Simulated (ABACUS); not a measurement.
# HoSb (Fm-3m) in ABACUS: further runs

Runs on HoSb. Level: PBE. Tasks: single point, relaxation of cell and atoms.

All numbers are computed with ABACUS 3.10.1; they aren't measurements. Logs are shortened: lines on timing, memory, paths and dates and some standing lists are left out, and cuts for length are marked.

### 1 Starting point

Symmetry: Fm-3m, No. 225, cubic system. Conventional cell: a = 6.130 Å, b = 6.130 Å, c = 6.130 Å, α = 90.00°, β = 90.00°, γ = 90.00°. Ho (site symmetry m-3m) has 6 Sb at 3.06 Å as nearest neighbours. Sb (site symmetry m-3m) has 6 Ho at 3.06 Å as nearest neighbours.

### 2 Single point, PBE

Input file run_abacus.py:

```python
"""ABACUS run from a structure file: ASE reads it, the script writes STRU, KPT and INPUT."""
import re
import subprocess
import spglib
from ase import Atoms
from ase.io import read
from ase.units import Bohr

atoms = read("HoSb.cif")
cell, frac, numbers = spglib.standardize_cell((atoms.cell[:], atoms.get_scaled_positions(), atoms.numbers), to_primitive=True, symprec=1e-4)
atoms = Atoms(numbers=numbers, cell=cell, scaled_positions=frac, pbc=True)  # the primitive cell
atoms = atoms[(-atoms.numbers).argsort(kind="stable")]  # ABACUS lists atoms element by element
pseudo = {'Ho': 'Ho.upf', 'Sb': 'Sb.upf'}
orbital = {'Ho': 'Ho_confined-atom_8au_2s1p1d.orb', 'Sb': 'Sb_confined-atom_8au_1s1p1d.orb'}
magmoms = None
kmesh = [7, 7, 7]
params = {
    'suffix': 'HoSb',
    'calculation': 'scf',
    'basis_type': 'lcao',
    'pseudo_dir': './',
    'orbital_dir': './',
    'symmetry': 1,
    'dft_functional': 'pbe',
    'ecutwfc': 100,
    'pseudo_rcut': 10,
    'nspin': 1,
    'nbands': 19,
    'ks_solver': 'genelpa',
    'smearing_method': 'fd',
    'smearing_sigma': 0.00367493,
    'scf_thr': 1e-07,
    'scf_nmax': 100,
    'mixing_type': 'broyden',
    'mixing_beta': 0.7,
    'cal_force': 1,
    'cal_stress': 1,
    'out_mul': 1,
    'out_chg': 1,
}

symbols = atoms.get_chemical_symbols()
elements = list(dict.fromkeys(symbols))
lines = ["ATOMIC_SPECIES"] + [f"{e} {atoms.get_masses()[symbols.index(e)]:.4f} {pseudo[e]}" for e in elements]
if orbital:
    lines += ["", "NUMERICAL_ORBITAL"] + [orbital[e] for e in elements]
lines += ["", "LATTICE_CONSTANT", f"{1 / Bohr:.10f}", "", "LATTICE_VECTORS"]
lines += [" ".join(f"{x:.10f}" for x in v) for v in atoms.cell]
lines += ["", "ATOMIC_POSITIONS", "Direct"]
for e in elements:
    lines += ["", e, "0.0", str(symbols.count(e))]
    for i, p in enumerate(atoms.get_scaled_positions(wrap=False)):
        if symbols[i] == e:
            mag = "" if magmoms is None else " mag " + " ".join(str(x) for x in (magmoms[i] if isinstance(magmoms[i], list) else [magmoms[i]]))
            lines.append(" ".join(f"{x:.10f}" for x in p) + " 1 1 1" + mag)
open("STRU", "w").write("\n".join(lines) + "\n")
open("KPT", "w").write("K_POINTS\n0\nGamma\n%d %d %d 0 0 0\n" % tuple(kmesh))
open("INPUT", "w").write("INPUT_PARAMETERS\n" + "".join(f"{k:<20s}{v}\n" for k, v in params.items()))

done = subprocess.run(['mpirun', '-np', '4', 'abacus'])
if done.returncode:
    raise SystemExit(done.returncode)
log = open("OUT.HoSb/running_scf.log").read()
print("final energy (eV):", re.findall(r"FINAL_ETOT_IS (\S+)", log))
```

Input file HoSb.cif:

```cif
data_HoSb
_cell_length_a 6.13000000
_cell_length_b 6.13000000
_cell_length_c 6.13000000
_cell_angle_alpha 90.00000000
_cell_angle_beta 90.00000000
_cell_angle_gamma 90.00000000
_space_group_name_H-M_alt 'Fm-3m'
_space_group_name_Hall '-F 4 2 3'
_space_group_IT_number 225
loop_
_space_group_symop_operation_xyz
'x,y,z'
'-x,-y,-z'
'-y,x,z'
'y,-x,-z'
'-x,-y,z'
'x,y,-z'
'y,-x,z'
'-y,x,-z'
'x,-y,-z'
'-x,y,z'
'-y,-x,-z'
'y,x,z'
'-x,y,-z'
'x,-y,z'
'y,x,-z'
'-y,-x,z'
'z,x,y'
'-z,-x,-y'
'z,-y,x'
'-z,y,-x'
'z,-x,-y'
'-z,x,y'
'z,y,-x'
'-z,-y,x'
'-z,x,-y'
'z,-x,y'
'-z,-y,-x'
'z,y,x'
'-z,-x,y'
'z,x,-y'
'-z,y,x'
'z,-y,-x'
'y,z,x'
'-y,-z,-x'
'x,z,-y'
'-x,-z,y'
'-y,z,-x'
'y,-z,x'
'-x,z,y'
'x,-z,-y'
'-y,-z,x'
'y,z,-x'
'-x,-z,-y'
'x,z,y'
'y,-z,-x'
'-y,z,x'
'x,-z,y'
'-x,z,-y'
'x,y+1/2,z+1/2'
'-x,-y+1/2,-z+1/2'
'-y,x+1/2,z+1/2'
[... 62 lines left out ...]
'-z+1/2,-x,-y+1/2'
'z+1/2,-y,x+1/2'
'-z+1/2,y,-x+1/2'
'z+1/2,-x,-y+1/2'
'-z+1/2,x,y+1/2'
'z+1/2,y,-x+1/2'
'-z+1/2,-y,x+1/2'
'-z+1/2,x,-y+1/2'
'z+1/2,-x,y+1/2'
'-z+1/2,-y,-x+1/2'
'z+1/2,y,x+1/2'
'-z+1/2,-x,y+1/2'
'z+1/2,x,-y+1/2'
'-z+1/2,y,x+1/2'
'z+1/2,-y,-x+1/2'
'y+1/2,z,x+1/2'
'-y+1/2,-z,-x+1/2'
'x+1/2,z,-y+1/2'
'-x+1/2,-z,y+1/2'
'-y+1/2,z,-x+1/2'
'y+1/2,-z,x+1/2'
'-x+1/2,z,y+1/2'
'x+1/2,-z,-y+1/2'
'-y+1/2,-z,x+1/2'
'y+1/2,z,-x+1/2'
'-x+1/2,-z,-y+1/2'
'x+1/2,z,y+1/2'
'y+1/2,-z,-x+1/2'
'-y+1/2,z,x+1/2'
'x+1/2,-z,y+1/2'
'-x+1/2,z,-y+1/2'
'x+1/2,y+1/2,z'
'-x+1/2,-y+1/2,-z'
'-y+1/2,x+1/2,z'
'y+1/2,-x+1/2,-z'
'-x+1/2,-y+1/2,z'
'x+1/2,y+1/2,-z'
'y+1/2,-x+1/2,z'
'-y+1/2,x+1/2,-z'
'x+1/2,-y+1/2,-z'
'-x+1/2,y+1/2,z'
'-y+1/2,-x+1/2,-z'
'y+1/2,x+1/2,z'
'-x+1/2,y+1/2,-z'
'x+1/2,-y+1/2,z'
'y+1/2,x+1/2,-z'
'-y+1/2,-x+1/2,z'
'z+1/2,x+1/2,y'
'-z+1/2,-x+1/2,-y'
'z+1/2,-y+1/2,x'
'-z+1/2,y+1/2,-x'
'z+1/2,-x+1/2,-y'
'-z+1/2,x+1/2,y'
'z+1/2,y+1/2,-x'
'-z+1/2,-y+1/2,x'
'-z+1/2,x+1/2,-y'
'z+1/2,-x+1/2,y'
'-z+1/2,-y+1/2,-x'
'z+1/2,y+1/2,x'
'-z+1/2,-x+1/2,y'
'z+1/2,x+1/2,-y'
'-z+1/2,y+1/2,x'
'z+1/2,-y+1/2,-x'
'y+1/2,z+1/2,x'
'-y+1/2,-z+1/2,-x'
'x+1/2,z+1/2,-y'
'-x+1/2,-z+1/2,y'
'-y+1/2,z+1/2,-x'
'y+1/2,-z+1/2,x'
'-x+1/2,z+1/2,y'
'x+1/2,-z+1/2,-y'
'-y+1/2,-z+1/2,x'
'y+1/2,z+1/2,-x'
'-x+1/2,-z+1/2,-y'
'x+1/2,z+1/2,y'
'y+1/2,-z+1/2,-x'
'-y+1/2,z+1/2,x'
'x+1/2,-z+1/2,y'
'-x+1/2,z+1/2,-y'
loop_
_atom_site_label
_atom_site_type_symbol
_atom_site_symmetry_multiplicity
_atom_site_Wyckoff_symbol
_atom_site_fract_x
_atom_site_fract_y
_atom_site_fract_z
_atom_site_occupancy
Ho1 Ho 4 a 0.0000000000 0.0000000000 0.0000000000 1
Sb1 Sb 4 b 0.5000000000 0.0000000000 0.0000000000 1
```

Potentials or basis: PseudoDojo NC SR 0.4.1 PBE standard, lanthanides 3+ (f in core), SZ LCAO (the cutoffs set its grid).

The run is started by

```sh
OMP_NUM_THREADS=1 python run_abacus.py > log
```

running log:

```text
ABACUS v3.10.1

               Atomic-orbital Based Ab-initio Computation at UStc

 ------------------------------------------------------------------------------------

 READING GENERAL INFORMATION
                           global_out_dir = OUT.HoSb/
                           global_in_card = INPUT
                               pseudo_dir = ./
                              orbital_dir = ./
                                    DSIZE = 4
                                    GSIZE = 1
[... 5 lines left out ...]

 READING ATOM TYPE 1
                               atom label = Ho
                      L=0, number of zeta = 2
                      L=1, number of zeta = 1
                      L=2, number of zeta = 1
             number of atom for this type = 1

 READING ATOM TYPE 2
                               atom label = Sb
                      L=0, number of zeta = 1
                      L=1, number of zeta = 1
                      L=2, number of zeta = 1
             number of atom for this type = 1

                        TOTAL ATOM NUMBER = 2
DIRECT COORDINATES
    atom                   x                   y                   z     mag                  vx                  vy                  vz
taud_Ho1            0.0000000000        0.0000000000        0.0000000000  0.0000        0.0000000000        0.0000000000        0.0000000000
taud_Sb1            0.5000000000        0.5000000000        0.5000000000  0.0000        0.0000000000        0.0000000000        0.0000000000

                          Volume (Bohr^3) = 388.614
                             Volume (A^3) = 57.5865

 Lattice vectors: (Cartesian coordinate: in unit of a_0)
                   +0              +3.065              +3.065
               +3.065                  +0              +3.065
               +3.065              +3.065                  +0
 Reciprocal vectors: (Cartesian coordinate: in unit of 2 pi/a_0)
            -0.163132           +0.163132           +0.163132
            +0.163132           -0.163132           +0.163132
            +0.163132           +0.163132           -0.163132
 The esolver type has been set to : ksdft_lcao

                PAO radial cut off (Bohr) = 10

 Read in pseudopotential file is Ho.upf
                     pseudopotential type = NC
          exchange-correlation functional = PBE
                 nonlocal core correction = 1
                        valence electrons = 11
                                     lmax = 3
                           number of zeta = 4
                     number of projectors = 7
                           L of projector = 0
                           L of projector = 0
                           L of projector = 1
                           L of projector = 1
                           L of projector = 2
                           L of projector = 2
                           L of projector = 3
                PAO radial cut off (Bohr) = 10

 Read in pseudopotential file is Sb.upf
                     pseudopotential type = NC
          exchange-correlation functional = PBE
[... 159 lines left out ...]
 max number of nonlocal projetors among all species is 7

 -------------------------------------------
 SELF-CONSISTENT
 -------------------------------------------

 SETUP SEARCHING RADIUS FOR PROGRAM TO SEARCH ADJACENT ATOMS
                  longest orb rcut (Bohr) = 8
   longest nonlocal projector rcut (Bohr) = 2.54
                     search radius (Bohr) = 21.1
              searching radius is (Bohr)) = 21.1
         searching radius unit is (Bohr)) = 1.89
                         PeriodicBoundary = 1
                        Radius(unit:lat0) = 11.2
                                   glayer = [ 5, 5, 5 ]
                             glayer_minus = [ 4, 4, 4 ]

Find the coordinate range of the input atom(unit:lat0).
                                  min_tau = [ -24.5, -24.5, -24.5 ]
                                  max_tau = [ 27.6, 27.6, 27.6 ]
                                BoxNumber = [ 9, 9, 9 ]

 SETUP EXTENDED REAL SPACE GRID FOR GRID INTEGRATION
                          real space grid = [ 54, 54, 54 ]
                 big cell numbers in grid = [ 27, 27, 27 ]
             meshcell numbers in big cell = [ 2, 2, 2 ]
                        extended fft grid = [ 33, 33, 33 ]
                dimension of extened grid = [ 94, 94, 94 ]
                            UnitCellTotal = 125
              Atom number in sub-FFT-grid = 2
    Local orbitals number in sub-FFT-grid = 19
                                ParaV.nnr = 6250
                                 init_chg = atomic

 LCAO ALGORITHM --------------- ION=   1  ELEC=   1--------------------------------

 Density error is 0.0508482009812
----------------------------------------------------------
     Energy           Rydberg                 eV
----------------------------------------------------------
 E_KohnSham     -270.3061796363      -3677.7042476659
 E_Harris       -269.1343894662      -3661.7612244916
 E_Fermi        0.7967076879         10.8397641952
----------------------------------------------------------
[... 69 lines left out ...]
 Density error is 2.86991197565e-08
----------------------------------------------------------
     Energy           Rydberg                 eV
----------------------------------------------------------
 E_KohnSham     -270.3192783883      -3677.8824653287
 E_KS(sigma->0) -270.3191715054      -3677.8810111129
 E_Harris       -270.3192778295      -3677.8824577257
 E_band         -19.3447095914       -263.1982765977
 E_one_elec     -92.6168136863       -1260.1163967381
 E_Hartree      58.1535889339        791.2201686511
 E_xc           -67.8680483899       -923.3921702424
 E_Ewald        -167.9877914803      -2285.5911585676
 E_entropy(-TS) -0.0002137657        -0.0029084316
 E_descf        0.0000000000         0.0000000000
 E_exx          0.0000000000         0.0000000000
 E_Fermi        0.8084368616         10.9993477909
----------------------------------------------------------

 charge density convergence is achieved
 final etot is -3677.8824653 eV
 EFERMI = 10.999347791 eV

 STATE ENERGY(eV) AND OCCUPATIONS    NSPIN == 1
 1/20 kpoint (Cartesian) = 0.0000 0.0000 0.0000 (1628 pws)
       1       -38.6024     0.00583090
       2       -16.3623     0.00583090
       3       -16.3623     0.00583090
       4       -16.3204     0.00583090
       5       -16.3204     0.00583090
       6       -16.3204     0.00583090
[... 104 lines left out ...]
       6       -16.3170       0.139942
[... 11 lines left out ...]
      18        16.2184    6.51952e-47
      19        19.9726    1.60403e-79

[... levels at 14 further k points ...]

 correction force for each atom along direction 1 is -9.65924e-15
 correction force for each atom along direction 2 is 8.09951e-14
 correction force for each atom along direction 3 is -5.38730e-14
------------------------------------------------------------------------------------------
 TOTAL-FORCE (eV/Angstrom)
------------------------------------------------------------------------------------------
                       Ho1         0.0000000000         0.0000000000         0.0000000000
                       Sb1         0.0000000000         0.0000000000         0.0000000000
------------------------------------------------------------------------------------------

----------------------------------------------------------------
 TOTAL-STRESS (KBAR)
----------------------------------------------------------------
        -8.6337770602        -0.0000000000         0.0000000000
        -0.0000000000        -8.6337770602        -0.0000000000
         0.0000000000        -0.0000000000        -8.6337770602
----------------------------------------------------------------
 TOTAL-PRESSURE: -8.633777 KBAR

 --------------------------------------------
 !FINAL_ETOT_IS -3677.8824653286874309 eV
 --------------------------------------------
```

Wall time 2.4 s (4 MPI ranks of AMD EPYC 9R45 (Zen 5), shared host); peak memory 0.4 GiB.

The run converged, but some of its settings lie outside the range that counts as converged, so its numbers aren't taken as properties of the crystal.

What came out:

```
Free energy            : -3677.8825 eV
Band gap on the k mesh : none (metal or under the smearing width)
Mulliken charges       : Ho +0.65; Sb -0.65 e
```

Caveat: the atomic orbitals were generated for these runs and aren't a published set; Mulliken charges move with the basis; the local potential of these files has a noisy tail that shifts the pressure, which isn't listed; the 4f electrons are frozen in the core as for a trivalent ion, so they carry no moment and show no levels; the basis of atomic orbitals isn't converged, which shifts pressures, moduli and gaps.

### 3 Relaxation of cell and atoms, PBE

Input file run_abacus.py:

```python
"""Relaxation by an ASE optimiser with ABACUS as a small file-based calculator."""
import re
import subprocess
import numpy as np
from ase.calculators.calculator import Calculator, all_changes
from ase.filters import FrechetCellFilter
from ase.io import read
from ase.optimize import BFGS
from ase.stress import full_3x3_to_voigt_6_stress
from ase.units import Bohr, GPa

atoms = read("POSCAR")
atoms = atoms[(-atoms.numbers).argsort(kind="stable")]  # ABACUS lists atoms element by element
pseudo = {'Ho': 'Ho.upf', 'Sb': 'Sb.upf'}
orbital = {'Ho': 'Ho_confined-atom_8au_2s1p1d.orb', 'Sb': 'Sb_confined-atom_8au_1s1p1d.orb'}
magmoms = None
kmesh = [7, 7, 7]
params = {
    'suffix': 'HoSb',
    'calculation': 'scf',
    'basis_type': 'lcao',
    'pseudo_dir': './',
    'orbital_dir': './',
    'symmetry': 1,
    'dft_functional': 'pbe',
    'ecutwfc': 100,
    'pseudo_rcut': 10,
    'nspin': 1,
    'nbands': 17,
    'ks_solver': 'genelpa',
    'smearing_method': 'fd',
    'smearing_sigma': 0.00367493,
    'scf_thr': 1e-07,
    'scf_nmax': 100,
    'mixing_type': 'broyden',
    'mixing_beta': 0.7,
    'cal_force': 1,
    'cal_stress': 1,
    'out_mul': 1,
}

def write_input(atoms):
    symbols = atoms.get_chemical_symbols()
    elements = list(dict.fromkeys(symbols))
    lines = ["ATOMIC_SPECIES"] + [f"{e} {atoms.get_masses()[symbols.index(e)]:.4f} {pseudo[e]}" for e in elements]
    if orbital:
        lines += ["", "NUMERICAL_ORBITAL"] + [orbital[e] for e in elements]
    lines += ["", "LATTICE_CONSTANT", f"{1 / Bohr:.10f}", "", "LATTICE_VECTORS"]
    lines += [" ".join(f"{x:.10f}" for x in v) for v in atoms.cell]
    lines += ["", "ATOMIC_POSITIONS", "Direct"]
    for e in elements:
        lines += ["", e, "0.0", str(symbols.count(e))]
        for i, p in enumerate(atoms.get_scaled_positions(wrap=False)):
            if symbols[i] == e:
                mag = "" if magmoms is None else " mag " + " ".join(str(x) for x in (magmoms[i] if isinstance(magmoms[i], list) else [magmoms[i]]))
                lines.append(" ".join(f"{x:.10f}" for x in p) + " 1 1 1" + mag)
    open("STRU", "w").write("\n".join(lines) + "\n")
    open("KPT", "w").write("K_POINTS\n0\nGamma\n%d %d %d 0 0 0\n" % tuple(kmesh))
    open("INPUT", "w").write("INPUT_PARAMETERS\n" + "".join(f"{k:<20s}{v}\n" for k, v in params.items()))

class Abacus(Calculator):
    implemented_properties = ["energy", "free_energy", "forces", "stress"]

    def calculate(self, atoms=None, properties=("energy",), system_changes=all_changes):
        super().calculate(atoms, properties, system_changes)
        write_input(self.atoms)
        subprocess.run(['mpirun', '-np', '4', 'abacus'], check=True)
        log = open("OUT.HoSb/running_scf.log").read()
        if "charge density convergence is achieved" not in log:
            raise RuntimeError("SCF not converged")
        rows = lambda title, n: np.array([l.split()[-3:] for l in log.split(title)[-1].split("\n")[2:2 + n]], float)
        energy = float(re.findall(r"FINAL_ETOT_IS (\S+)", log)[-1])
        stress = -rows("TOTAL-STRESS", 3) / 10 * GPa  # ABACUS prints kbar, compression positive
        self.results = dict(energy=energy, free_energy=energy, forces=rows("TOTAL-FORCE", len(self.atoms)), stress=full_3x3_to_voigt_6_stress(stress))

atoms.calc = Abacus()
opt = BFGS(FrechetCellFilter(atoms), logfile="opt.log", trajectory="relax.traj")
print("optimiser converged:", opt.run(fmax=0.01, steps=60))
```

Input file POSCAR:

```
HoSb
1.0
    0.0000000000      3.0650000000      3.0650000000
    3.0650000000      0.0000000000      3.0650000000
    3.0650000000      3.0650000000      0.0000000000
Ho Sb
1 1
Direct
    0.0000000000      0.0000000000      0.0000000000
    0.5000000000      0.5000000000      0.5000000000
```

Potentials or basis: PseudoDojo NC SR 0.4.1 PBE standard, lanthanides 3+ (f in core), SZ LCAO (the cutoffs set its grid).

The run is started by

```sh
OMP_NUM_THREADS=1 python run_abacus.py > log
```

It took 6 s on 4 MPI ranks of AMD EPYC 9R45 (Zen 5), shared host; peak memory 0.4 GiB.

These settings aren't checked as converged: the numbers below hold their error.

What came out:

* Free energy: -3677.8842 eV
* Band gap on the k mesh: none (metal or under the smearing width)
* Mulliken charges: Ho +0.64; Sb -0.64 e

Caveat: the atomic orbitals were generated for these runs and aren't a published set; Mulliken charges move with the basis; the local potential of these files has a noisy tail that shifts the pressure, which isn't listed; the 4f electrons are frozen in the core as for a trivalent ion, so they carry no moment and show no levels; the basis of atomic orbitals isn't converged, which shifts pressures, moduli and gaps.
